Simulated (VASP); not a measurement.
Write the native input for VASP 6.6.1 that does the following.

```yaml
Task: single point
Functional: PBEsol
Potentials_or_basis: VASP PAW PBE potentials, release 64 (Si, C)
Cutoff: 450 eV
k_mesh: 2 × 3 × 3
Occupations: gaussian, width 0.03 eV
Spin: collinear spin, ferromagnetic start
Starting_moments: "[0.0, 0.0, 0.0, 0.0, 0.0, 0.0, 0.0, 0.0, 0.0, 0.0, 0.0, 0.5, 0.5, 0.5, 0.0, 0.0, 0.0, 0.0, 0.0, 0.5, 0.0, 0.0, 0.0] μB"
Dq: 0
Further_INCAR_settings: LREAL = Auto; ALGO = All; EDIFF = 1e-05; NBANDS = 67; ISYM = 0
```

The structure of Si11C12 (a cell with a defect) lies in POSCAR:

```
Si11C12
1.0
    0.0000000000      6.5370000000      6.5370000000
    4.3580000000      0.0000000000      4.3580000000
    4.3580000000      4.3580000000      0.0000000000
Si C
11 12
Direct
    0.0000000000      0.0000000000      0.5000000000
    0.0000000000      0.5000000000      0.0000000000
    0.0000000000      0.5000000000      0.5000000000
    0.3333330000      0.0000000000      0.0000000000
    0.3333330000      0.0000000000      0.5000000000
    0.3333330000      0.5000000000      0.0000000000
    0.3333330000      0.5000000000      0.5000000000
    0.6666670000      0.0000000000      0.0000000000
    0.6666670000      0.0000000000      0.5000000000
    0.6666670000      0.5000000000      0.0000000000
    0.6666670000      0.5000000000      0.5000000000
    0.0833333333      0.1250000000      0.1250000000
    0.0833333333      0.1250000000      0.6250000000
    0.0833333333      0.6250000000      0.1250000000
    0.0833333333      0.6250000000      0.6250000000
    0.4166663333      0.1250000000      0.1250000000
    0.4166663333      0.1250000000      0.6250000000
    0.4166663333      0.6250000000      0.1250000000
    0.4166663333      0.6250000000      0.6250000000
    0.7500003333      0.1250000000      0.1250000000
    0.7500003333      0.1250000000      0.6250000000
    0.7500003333      0.6250000000      0.1250000000
    0.7500003333      0.6250000000      0.6250000000
```

These files were run (other wordings do the same):

INCAR

```
SYSTEM = Si11C12
  PREC = Accurate
  ENCUT = 450
  EDIFF = 1E-5
  ISMEAR = 0
  SIGMA = 0.03
  LREAL = Auto
  LASPH = .True.
  NELM = 120
  ALGO = All
  ISIF = 2
  LWAVE = .False.
  LCHARG = .False.
  ISPIN = 2
  MAGMOM = 0 0 0 0 0 0 0 0 0 0 0 0.5 0.5 0.5 0 0 0 0 0 0.5 0 0 0
  LORBIT = 11
  GGA = PS
  NBANDS = 67
  ISYM = 0
  KPAR = 4
```

KPOINTS

```
Automatic mesh
0
Gamma
  2 3 3
  0 0 0
```

Potentials or basis: VASP PAW PBE potentials, release 64 (Si, C).

Command:

```bash
$ cat potpaw_PBE.64/Si/POTCAR potpaw_PBE.64/C/POTCAR > POTCAR
$ mpirun -np 4 vasp_std > vasp.out
```

It gave:

* Largest force: 1.667 eV/Å
* Band gap on the k mesh: none (metal or under the smearing width)
* Net moment: 0.11 μB per cell
* Site moments: Si +0.00, -0.00; C -0.01, +0.01, -0.00, +0.00, +0.04 μB
* Valence electrons inside the program's atomic spheres: Si 1.68, 1.69; C 2.38, 2.53, 2.52

Caveat: the k mesh is coarse (spacing up to 0.42 Å⁻¹), so the values aren't converged; the PAW data sets were made with another functional, which shifts forces and pressure a little.

Wall time 2.6 min on 4 MPI ranks on Intel(R) Xeon(R) 6975P-C (Granite Rapids) (shared host), peak memory 0.81 GiB a rank.
